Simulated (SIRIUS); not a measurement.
# AgAu (R-3m) in SIRIUS: reference runs

Aim: a first look at AgAu with PBEsol, on the cell as given and on a disturbed one, then over a range of volumes.

Program: SIRIUS 7.12.0. These are calculated values, not measurements. Logs are shortened: lines on timing, memory, paths and dates and some standing lists are left out, and cuts for length are marked. The log counts tension as positive stress, the text compression.

### Step 1. The structure

Symmetry: R-3m, No. 166, trigonal system. The conventional cell has a = 2.915 Å, b = 2.915 Å, c = 14.192 Å, α = 90.00°, β = 90.00°, γ = 120.00°. Around Au (site symmetry -3m) lie 6 Ag at 2.90 Å and 6 Au at 2.92 Å. Ag (site symmetry -3m) has 6 Au at 2.90 Å and 6 Ag at 2.92 Å as nearest neighbours.

The cell comes from a database or a generator and needn't be the stable form of this composition.

### Step 2. Single point, PBEsol

sirius.json reads:

```json
{
  "control": {
    "processing_unit": "cpu",
    "std_evp_solver_name": "lapack",
    "gen_evp_solver_name": "lapack",
    "verbosity": 2,
    "print_forces": true,
    "ortho_rf": true,
    "use_second_variation": true,
    "rmt_max": 3.0,
    "num_bands_to_print": 24,
    "save_wf": true
  },
  "parameters": {
    "electronic_structure_method": "full_potential_lapwlo",
    "xc_functionals": ["XC_GGA_X_PBE_SOL", "XC_GGA_C_PBE_SOL"],
    "core_relativity": "dirac",
    "valence_relativity": "iora",
    "num_fv_states": 37,
    "smearing": "fermi_dirac",
    "smearing_width": 0.0018374661,
    "pw_cutoff": 20,
    "gk_cutoff": 3.47,
    "lmax_apw": 11,
    "lmax_rho": 8,
    "lmax_pot": 8,
    "num_mag_dims": 0,
    "auto_rmt": 0,
    "ngridk": [11, 11, 11],
    "shiftk": [0, 0, 0],
    "num_dft_iter": 80,
    "energy_tol": 1e-07,
    "density_tol": 1e-05,
    "use_symmetry": true
  },
  "settings": {"tol_ne": 1e-10},
  "iterative_solver": {"type": "exact"},
  "mixer": {"type": "anderson", "beta": 0.5, "max_history": 8},
  "unit_cell": {
    "lattice_vectors": [
      [2.7544418714, 1.5902777558, 8.9396160319],
      [-2.7544418714, 1.5902777558, 8.9396160319],
      [0.0, -3.1805555119, 8.9396160319]
    ],
    "atom_types": ["Ag", "Au"],
    "atom_files": {"Ag": "Ag.json", "Au": "Au.json"},
    "atoms": {"Ag": [[0.0, 0.0, 0.0]], "Au": [[0.5, 0.5, 0.5]]}
  }
}
```

Ag.json reads:

```json
{
  "name": "silver",
  "symbol": "Ag",
  "number": 47,
  "mass": 107.8682,
  "rmin": 1e-06,
  "rmt": 2.54,
  "nrmt": 800,
  "rinf": 15.52,
  "core": "1s2s2p3s3p3d",
  "valence": [
    {"basis": [{"enu": 0.06, "dme": 0, "n": 0, "auto": 0}, {"enu": 0.06, "dme": 1, "n": 0, "auto": 0}]},
    {"l": 0, "n": 1, "basis": [{"enu": 0.16, "dme": 0, "n": 0, "auto": 0}]},
    {"l": 1, "n": 2, "basis": [{"enu": 0.16, "dme": 0, "n": 0, "auto": 0}]},
    {"l": 2, "n": 3, "basis": [{"enu": 0.1551, "dme": 0, "n": 0, "auto": 0}]},
    {"l": 3, "n": 4, "basis": [{"enu": 0.16, "dme": 0, "n": 0, "auto": 0}]}
  ],
  "lo": [
    {"l": 0, "basis": [{"enu": 0.16, "dme": 0, "n": 0, "auto": 0}, {"enu": 0.16, "dme": 1, "n": 0, "auto": 0}]},
    {
      "l": 0,
      "basis": [{"enu": -3.1497, "dme": 0, "n": 4, "auto": 1}, {"enu": -3.1497, "dme": 1, "n": 4, "auto": 1}]
    },
    {
      "l": 0,
      "basis": [{"enu": -3.1497, "dme": 1, "n": 4, "auto": 1}, {"enu": 0.16, "dme": 0, "n": 0, "auto": 0}]
    },
    {"l": 0, "basis": [{"enu": 0.16, "dme": 0, "n": 0, "auto": 0}, {"enu": 2.64, "dme": 0, "n": 0, "auto": 0}]},
    {"l": 1, "basis": [{"enu": 0.16, "dme": 0, "n": 0, "auto": 0}, {"enu": 0.16, "dme": 1, "n": 0, "auto": 0}]},
    {
      "l": 1,
      "basis": [{"enu": -1.8195, "dme": 0, "n": 4, "auto": 1}, {"enu": -1.8195, "dme": 1, "n": 4, "auto": 1}]
    },
    {
      "l": 1,
      "basis": [{"enu": -1.8195, "dme": 1, "n": 4, "auto": 1}, {"enu": 0.16, "dme": 0, "n": 0, "auto": 0}]
    },
    {"l": 1, "basis": [{"enu": 0.16, "dme": 0, "n": 0, "auto": 0}, {"enu": 3.012, "dme": 0, "n": 0, "auto": 0}]},
    {
      "l": 2,
      "basis": [{"enu": 0.1551, "dme": 0, "n": 0, "auto": 0}, {"enu": 0.1551, "dme": 1, "n": 0, "auto": 0}]
    },
    {
      "l": 2,
      "basis": [{"enu": 0.1551, "dme": 1, "n": 0, "auto": 0}, {"enu": 0.1551, "dme": 2, "n": 0, "auto": 0}]
    },
    {
      "l": 2,
      "basis": [{"enu": 0.1551, "dme": 0, "n": 0, "auto": 0}, {"enu": 2.5731, "dme": 0, "n": 0, "auto": 0}]
    },
    {"l": 3, "basis": [{"enu": 0.16, "dme": 0, "n": 0, "auto": 0}, {"enu": 0.16, "dme": 1, "n": 0, "auto": 0}]},
    {"l": 3, "basis": [{"enu": 0.16, "dme": 0, "n": 0, "auto": 0}, {"enu": 2.857, "dme": 0, "n": 0, "auto": 0}]}
  ],
  "free_atom": [... radial grid and density of the free atom, the start of the SCF ...]
}
```

Au.json reads:

```json
{
  "name": "gold",
  "symbol": "Au",
  "number": 79,
  "mass": 196.966569,
  "rmin": 1e-06,
  "rmt": 2.65,
  "nrmt": 800,
  "rinf": 13.44,
  "core": "1s2s2p3s3p3d4s4p4d",
  "valence": [
    {"basis": [{"enu": 0.06, "dme": 0, "n": 0, "auto": 0}, {"enu": 0.06, "dme": 1, "n": 0, "auto": 0}]},
    {"l": 0, "n": 1, "basis": [{"enu": 0.16, "dme": 0, "n": 0, "auto": 0}]},
    {"l": 1, "n": 2, "basis": [{"enu": 0.16, "dme": 0, "n": 0, "auto": 0}]},
    {"l": 2, "n": 3, "basis": [{"enu": 0.16, "dme": 0, "n": 0, "auto": 0}]},
    {"l": 3, "n": 4, "basis": [{"enu": 0.16, "dme": 0, "n": 0, "auto": 0}]},
    {"l": 4, "n": 5, "basis": [{"enu": 0.16, "dme": 0, "n": 0, "auto": 0}]}
  ],
  "lo": [
    {"l": 0, "basis": [{"enu": 0.16, "dme": 0, "n": 0, "auto": 0}, {"enu": 0.16, "dme": 1, "n": 0, "auto": 0}]},
    {
      "l": 0,
      "basis": [{"enu": -3.5944, "dme": 0, "n": 5, "auto": 1}, {"enu": -3.5944, "dme": 1, "n": 5, "auto": 1}]
    },
    {
      "l": 0,
      "basis": [{"enu": -3.5944, "dme": 1, "n": 5, "auto": 1}, {"enu": 0.16, "dme": 0, "n": 0, "auto": 0}]
    },
    {"l": 0, "basis": [{"enu": 0.16, "dme": 0, "n": 0, "auto": 0}, {"enu": 2.4384, "dme": 0, "n": 0, "auto": 0}]},
    {"l": 1, "basis": [{"enu": 0.16, "dme": 0, "n": 0, "auto": 0}, {"enu": 0.16, "dme": 1, "n": 0, "auto": 0}]},
    {
      "l": 1,
      "basis": [{"enu": -1.8179, "dme": 0, "n": 5, "auto": 1}, {"enu": -1.8179, "dme": 1, "n": 5, "auto": 1}]
    },
    {
      "l": 1,
      "basis": [{"enu": -1.8179, "dme": 1, "n": 5, "auto": 1}, {"enu": 0.16, "dme": 0, "n": 0, "auto": 0}]
    },
    {"l": 1, "basis": [{"enu": 0.16, "dme": 0, "n": 0, "auto": 0}, {"enu": 2.7801, "dme": 0, "n": 0, "auto": 0}]},
    {"l": 2, "basis": [{"enu": 0.16, "dme": 0, "n": 0, "auto": 0}, {"enu": 0.16, "dme": 1, "n": 0, "auto": 0}]},
    {"l": 2, "basis": [{"enu": 0.16, "dme": 1, "n": 0, "auto": 0}, {"enu": 0.16, "dme": 2, "n": 0, "auto": 0}]},
    {"l": 2, "basis": [{"enu": 0.16, "dme": 0, "n": 0, "auto": 0}, {"enu": 2.3814, "dme": 0, "n": 0, "auto": 0}]},
    {"l": 3, "basis": [{"enu": 0.16, "dme": 0, "n": 0, "auto": 0}, {"enu": 0.16, "dme": 1, "n": 0, "auto": 0}]},
    {
      "l": 3,
      "basis": [{"enu": -2.6291, "dme": 0, "n": 4, "auto": 1}, {"enu": -2.6291, "dme": 1, "n": 4, "auto": 1}]
    },
    {
      "l": 3,
      "basis": [{"enu": -2.6291, "dme": 1, "n": 4, "auto": 1}, {"enu": 0.16, "dme": 0, "n": 0, "auto": 0}]
    },
    {"l": 3, "basis": [{"enu": 0.16, "dme": 0, "n": 0, "auto": 0}, {"enu": 3.4637, "dme": 0, "n": 0, "auto": 0}]},
    {"l": 4, "basis": [{"enu": 0.16, "dme": 0, "n": 0, "auto": 0}, {"enu": 0.16, "dme": 1, "n": 0, "auto": 0}]},
    {"l": 4, "basis": [{"enu": 0.16, "dme": 0, "n": 0, "auto": 0}, {"enu": 2.8941, "dme": 0, "n": 0, "auto": 0}]}
  ],
  "free_atom": [... radial grid and density of the free atom, the start of the SCF ...]
}
```

sirius_start.json reads:

```json
{
  "control": {
    "processing_unit": "cpu",
    "std_evp_solver_name": "lapack",
    "gen_evp_solver_name": "lapack",
    "verbosity": 1,
    "print_forces": false,
    "ortho_rf": true,
    "use_second_variation": true,
    "rmt_max": 3.0,
    "num_bands_to_print": 24,
    "save_wf": false
  },
  "parameters": {
    "electronic_structure_method": "full_potential_lapwlo",
    "xc_functionals": ["XC_LDA_X", "XC_LDA_C_PW"],
    "core_relativity": "dirac",
    "valence_relativity": "iora",
    "num_fv_states": 37,
    "smearing": "fermi_dirac",
    "smearing_width": 0.0055123983,
    "pw_cutoff": 20,
    "gk_cutoff": 2.78,
    "lmax_apw": 11,
    "lmax_rho": 8,
    "lmax_pot": 8,
    "num_mag_dims": 0,
    "auto_rmt": 0,
    "ngridk": [4, 4, 4],
    "shiftk": [0, 0, 0],
    "num_dft_iter": 30,
    "energy_tol": 0.01,
    "density_tol": 0.05,
    "use_symmetry": true
  },
  "settings": {"tol_ne": 1e-10},
  "iterative_solver": {"type": "exact"},
  "mixer": {"type": "anderson", "beta": 0.5, "max_history": 8},
  "unit_cell": {
    "lattice_vectors": [
      [2.7544418714, 1.5902777558, 8.9396160319],
      [-2.7544418714, 1.5902777558, 8.9396160319],
      [0.0, -3.1805555119, 8.9396160319]
    ],
    "atom_types": ["Ag", "Au"],
    "atom_files": {"Ag": "Ag.json", "Au": "Au.json"},
    "atoms": {"Ag": [[0.0, 0.0, 0.0]], "Au": [[0.5, 0.5, 0.5]]}
  }
}
```

Potentials or basis: all-electron FP-LAPW, apw+lo standard.

On the command line:

```console
$ OMP_NUM_THREADS=1 sirius.scf --input=sirius_start.json --output=start.json
$ OMP_NUM_THREADS=1 sirius.scf --input=sirius.json --output=output.json --task=1
```

The log of the run:

```text
[info] SIRIUS version : 7.12.0
[info] number of MPI ranks           : 1
[info] MPI grid                      : 1 1
[info] maximum number of OMP threads : 1
[fft] FFT context for density and potential
[fft] =====================================
[fft]   plane wave cutoff                     : 20
[fft]   grid size                             : 64 64 64   total : 262144
[fft]   grid limits                           : -31 32   -31 32   -31 32
[fft]   number of G-vectors within the cutoff : 31779
[fft]   number of G-shells                    : 3002
[fft] FFT context for coarse grid
[fft] =====================================
[fft]   plane wave cutoff                     : 6.94
[fft]   grid size                             : 24 24 24   total : 13824
[fft]   grid limits                           : -11 12   -11 12   -11 12
[fft]   number of G-vectors within the cutoff : 1297
[fft]   number of G-shells                    : 155
[unit cell] lattice vectors
[unit cell]   a1 :       2.7544418714      1.5902777558      8.9396160319
[unit cell]   a2 :      -2.7544418714      1.5902777558      8.9396160319
[unit cell]   a3 :       0.0000000000     -3.1805555119      8.9396160319
[unit cell] reciprocal lattice vectors
[unit cell]   b1 :       1.1405550744      0.6584997792      0.2342824451
[unit cell]   b2 :      -1.1405550744      0.6584997792      0.2342824451
[unit cell]   b3 :      -0.0000000000     -1.3169995585      0.2342824451
[unit cell] unit cell volume :       234.95068307 [a.u.^3]
[unit cell] 1/sqrt(omega)    :         0.06523965
[unit cell] MT volume        :       146.59378808 (62.39%)
[unit cell] IT volume        :        88.35689498 (37.61%)
[unit cell] number of atom types : 2
[unit cell] type id : 0 symbol : Ag mt_radius :   2.540000 num_atoms : 1
[unit cell] type id : 1 symbol : Au mt_radius :   2.650000 num_atoms : 1
[unit cell] total number of atoms : 2
[unit cell] number of symmetry classes : 2
[unit cell] atom id  type id  class id             position                      vector_field
[unit cell] ------------------------------------------------------------------------------------------
[unit cell]      0        0        0      0.00000   0.00000   0.00000      0.00000   0.00000   0.00000
[unit cell]      1        1        1      0.50000   0.50000   0.50000      0.00000   0.00000   0.00000
[... 523 lines left out ...]
[generate_core_charge_density]   n,l,k : 2 0 1  energy :        -136.51742633
[generate_core_charge_density]   n,l,k : 2 1 1  energy :        -126.85956946
[generate_core_charge_density]   n,l,k : 2 1 2  energy :        -120.42136001
[generate_core_charge_density]   n,l,k : 3 0 1  energy :         -24.71850434
[generate_core_charge_density]   n,l,k : 3 1 1  energy :         -20.87661665
[generate_core_charge_density]   n,l,k : 3 1 2  energy :         -19.74018774
[generate_core_charge_density]   n,l,k : 3 2 2  energy :         -12.93302281
[generate_core_charge_density]   n,l,k : 3 2 3  energy :         -12.70404560
[generate_core_charge_density] atom class : 1
[generate_core_charge_density]   n,l,k : 1 0 1  energy :       -2962.77003478
[... 38 lines left out ...]
[find] valence_eval_sum               :     -68.74193933
[find] core_eval_sum                  :  -14827.25832376
[find] kinetic energy                 :   27437.06866957
[find] enuc                           :  -30454.67550559
[find] <rho|V^{XC}>                   :    -667.61551743
[find] <rho|E^{XC}>                   :    -507.12414694
[find] <mag|B^{XC}>                   :       0.00000000
[find] <rho|V^{H}>                    :  -41665.45341522
[find] smearing (-TS)                 :      -0.00010762
[find] SCF correction                 :       0.00002035
[find] Total energy                   :  -24357.45767022 (Ha),  -48714.91534044 (Ry)
[find] Free energy (E-TS)             :  -24357.45777784 (Ha),  -48714.91555567 (Ry)
[find] band gap (eV)                  :       0.00000000
[find] Efermi                         :       0.27522218
[find] iteration : 8, RMS (target) : 6.8700e-07 (1.0000e-05) , energy difference (target) : 1.3119e-08 (1.0000e-07)
[find] converged after 9 SCF iterations!
[find] Charges and magnetic moments
[find] --------------------------------------------------------------------------------
[find] atom      charge    core leakage
[find] --------------------------------------------------------------------------------
[find]    0   45.836691    2.354596e-09
[find]    1   77.861310    8.457774e-09
[find] total core leakage    : 1.08123700e-08
[find] interstitial charge   : 2.301993
[find] total charge          : 125.999995
[find] Energy
[find] --------------------------------------------------------------------------------
[find] valence_eval_sum               :     -68.74193933
[find] core_eval_sum                  :  -14827.25832376
[find] kinetic energy                 :   27437.06866957
[find] enuc                           :  -30454.67550559
[find] <rho|V^{XC}>                   :    -667.61551743
[find] <rho|E^{XC}>                   :    -507.12414694
[find] <mag|B^{XC}>                   :       0.00000000
[find] <rho|V^{H}>                    :  -41665.45341522
[find] smearing (-TS)                 :      -0.00010762
[find] SCF correction                 :       0.00002035
[find] Total energy                   :  -24357.45767022 (Ha),  -48714.91534044 (Ry)
[find] Free energy (E-TS)             :  -24357.45777784 (Ha),  -48714.91555567 (Ry)
[find] band gap (eV)                  :       0.00000000
[find] Efermi                         :       0.27522218
[ground_state]
[ground_state] ==== total Forces in Ha/bohr =====
[ground_state] atom:    0, force:       0.0000000      0.0000000      0.0000000
[ground_state] atom:    1, force:       0.0000000      0.0000000      0.0000000
[ground_state] ==== contribution from density =====
[ground_state] atom:    0, force:       0.0000000      0.0000000      0.0000000
[ground_state] atom:    1, force:       0.0000000      0.0000000      0.0000000
[ground_state] ==== contribution from Hartree potential =====
[ground_state] atom:    0, force:       0.0000000      0.0000000      0.0000000
[ground_state] atom:    1, force:       0.0000000      0.0000000      0.0000000
[ground_state] ==== contribution from IBS =====
[ground_state] atom:    0, force:       0.0000000      0.0000000      0.0000000
[ground_state] atom:    1, force:       0.0000000      0.0000000      0.0000000
```

It took 2.5 min on 1 thread of Arm Neoverse V2, shared host; peak memory 0.84 GiB.

What came out:

```yaml
Free_energy: -662800.1916 eV
Band_gap_on_the_k_mesh: none (metal or under the smearing width)
All_electrons_inside_the_program's_atomic_spheres: Au 77.86; Ag 45.84 (radii Ag 2.54, Au 2.65 bohr)
```

Levels at points of the mesh, in eV from the Fermi level:
| k point | band 24 | band 25 | band 26 | band 27 | band 28 | band 29 |
| --- | --- | --- | --- | --- | --- | --- |
| (0.00, 0.00, 0.00) | -3.46 | -2.37 | -2.37 | -0.67 | 3.32 | 14.27 |

(Part 1 of 5 ends here.)
